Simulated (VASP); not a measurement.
## VASP 6.6.1 run: CuCl

INCAR

```
LDAUJ = 0 0
LDAUU = 3.0 0
LWAVE = .FALSE.
IBRION = -1
PREC = Accurate
EDIFF = 1E-7
LMAXMIX = 4
NSW = 0
ISMEAR = -1
ISIF = 2
GGA = PE
SIGMA = 0.02
ENCUT = 520
LREAL = .FALSE.
LDAU = .TRUE.
LCHARG = .FALSE.
NBANDS = 16
NELM = 120
LDAUL = 2 -1
LASPH = .TRUE.
LDAUTYPE = 2
```

KPOINTS

```
KPOINTS created by Atomic Simulation Environment
0
Gamma
8 8 8
0 0 0
```

POSCAR

```
Cu Cl
 1.0000000000000000
     1.8942213142540580    1.0936291856893072    3.0929553592267132
    -1.8942213142540580    1.0936291856893072    3.0929553592267132
    -0.0000000000000000   -2.1872583713786140    3.0929553592267132
 Cu  Cl
   1   1
Cartesian
 -0.0000000000000000  0.0000000000000004  9.1998856453882798
  0.0000000000000000  0.0000000000000001  2.2409562283913314
```

The recommended PBE PAW datasets give the neutral cell 18 valence electrons.

Command

```
mpirun -np 1 vasp_std
```

OSZICAR

```
N       E                     dE             d eps       ncg     rms          rms(c)
DAV:   1     0.118040160780E+03    0.11804E+03   -0.84190E+03  2088   0.139E+03
DAV:   2     0.421639618708E+01   -0.11382E+03   -0.10356E+03  2248   0.271E+02
DAV:   3    -0.542814288812E+01   -0.96445E+01   -0.95346E+01  2696   0.826E+01
DAV:   4    -0.564707771979E+01   -0.21893E+00   -0.21876E+00  2544   0.121E+01
DAV:   5    -0.565459055358E+01   -0.75128E-02   -0.75109E-02  2944   0.245E+00    0.446E+00
DAV:   6    -0.557013755908E+01    0.84453E-01   -0.31284E-01  2800   0.173E+01    0.272E+00
DAV:   7    -0.555848533998E+01    0.11652E-01   -0.16002E-01  2648   0.917E+00    0.181E+00
DAV:   8    -0.555644018297E+01    0.20452E-02   -0.95238E-03  3344   0.284E+00    0.536E-01
DAV:   9    -0.555696216070E+01   -0.52198E-03   -0.19634E-03  2808   0.409E-01    0.694E-02
DAV:  10    -0.555706251296E+01   -0.10035E-03   -0.17746E-04  3272   0.250E-01    0.343E-02
DAV:  11    -0.555710567224E+01   -0.43159E-04   -0.68545E-05  2312   0.620E-02    0.147E-02
DAV:  12    -0.555710530284E+01    0.36940E-06   -0.25275E-06  3352   0.327E-02    0.741E-03
DAV:  13    -0.555710573824E+01   -0.43540E-06   -0.15061E-06  2896   0.136E-02    0.209E-03
DAV:  14    -0.555710578328E+01   -0.45035E-07   -0.25826E-08  2216   0.190E-03
   1 F= -.55571058E+01 E0= -.55571058E+01  d E =-.999756E-12
```

From OUTCAR

```
k-points           NKPTS =     65   k-points in BZ     NKDIM =     65   number of bands    NBANDS=     16

   NELECT =      18.0000    total number of electrons

   dimension x,y,z NGX =    28 NGY =   28 NGZ =   28
   dimension x,y,z NGXF=    56 NGYF=   56 NGZF=   56

  energy-cutoff  :      520.00
  volume of cell :       38.44
      direct lattice vectors                 reciprocal lattice vectors
     1.894221314  1.093629186  3.092955359     0.263960708  0.152397786  0.107771789
    -1.894221314  1.093629186  3.092955359    -0.263960708  0.152397786  0.107771789
     0.000000000 -2.187258371  3.092955359     0.000000000 -0.304795572  0.107771789

 k-points in reciprocal lattice and weights: KPOINTS created by Atomic Simulation Env
   0.00000000  0.00000000  0.00000000       0.002
   0.12500000  0.00000000 -0.00000000       0.012
   0.25000000  0.00000000 -0.00000000       0.012
   0.37500000  0.00000000 -0.00000000       0.012
   0.50000000  0.00000000 -0.00000000       0.006
   0.12500000  0.12500000 -0.00000000       0.012
   0.25000000  0.12500000 -0.00000000       0.023
   0.37500000  0.12500000 -0.00000000       0.023
   ...

 E-fermi :   4.0700

 k-point     1 :       0.0000    0.0000    0.0000
  band No.  band energies     occupation
      1     -12.9951      2.00000
      2      -1.1242      2.00000
      3      -1.1242      2.00000
      4      -1.1235      2.00000
      5       1.8500      2.00000
      6       1.8500      2.00000
      7       3.6192      2.00000
      8       3.6195      2.00000
      9       3.6195      2.00000
     10       4.8696      0.00000
     11      11.0106      0.00000
     12      11.0106      0.00000
     13      11.0120      0.00000
     14      15.8591      0.00000
     15      15.8591      0.00000
     16      17.1663      0.00000

 k-point     2 :       0.1250    0.0000   -0.0000
  band No.  band energies     occupation
      1     -12.9310      2.00000
      2      -1.3723      2.00000
      3      -1.1098      2.00000
      4      -1.1092      2.00000
      5       1.8418      2.00000
      6       1.8418      2.00000
      7       3.2083      2.00000
      8       3.5352      2.00000
      9       3.5353      2.00000
     10       5.5214      0.00000
     11      10.6617      0.00000
     12      11.2170      0.00000
     13      11.2181      0.00000
     14      15.3197      0.00000
     15      15.3200      0.00000
     16      17.5197      0.00000

 k-point     3 :       0.2500    0.0000   -0.0000
  band No.  band energies     occupation
      1     -12.7704      2.00000
      2      -1.9132      2.00000
      3      -1.0781      2.00000
      4      -1.0777      2.00000
      5       1.8426      2.00000
      6       1.8426      2.00000
      7       2.6132      2.00000
      8       3.3272      2.00000
      9       3.3273      2.00000
     10       6.5491      0.00000
     11      10.3344      0.00000
     12      11.5117      0.00000
     13      11.5122      0.00000
     14      15.1110      0.00000
     15      15.1119      0.00000
     16      16.6156      0.00000

 ...

  Total        0.5774796      0.5774796      0.5780291      0.0000000      0.0000000     -0.0000000
  in kB       24.0669752     24.0669752     24.0898754      0.0000000      0.0000000     -0.0000000
  external PRESSURE =      24.0746086 kB  Pullay stress =       0.0000000 kB

 POSITION                                       TOTAL-FORCE (eV/Angst)
 -----------------------------------------------------------------------------------
      0.00000      0.00000      9.19989         0.000000      0.000000      0.000080
      0.00000      0.00000      2.24096         0.000000     -0.000000     -0.000080
 -----------------------------------------------------------------------------------
    total drift:                               -0.000000      0.000000      0.000072

  FREE ENERGIE OF THE ION-ELECTRON SYSTEM (eV)
  ---------------------------------------------------
  free  energy   TOTEN  =        -5.5571057833 eV

  energy  without entropy=       -5.5571057833  energy(sigma->0) =       -5.55710578
```

It converged. Results: gap between bands v and c on the k mesh 1.25 eV; least direct gap on the k mesh 1.25 eV; pressure 2.4 GPa. Band v is the last that the valence electrons fill when counted band by band, and c is the next.

On sound settings PBE gives a gap of 0.60 eV on its mesh and a pressure of 2.1 GPa for the intended cell.

The run took about 26 s on one core of a shared host (Intel Xeon Platinum 8488C) and held 0.18 GiB at most.
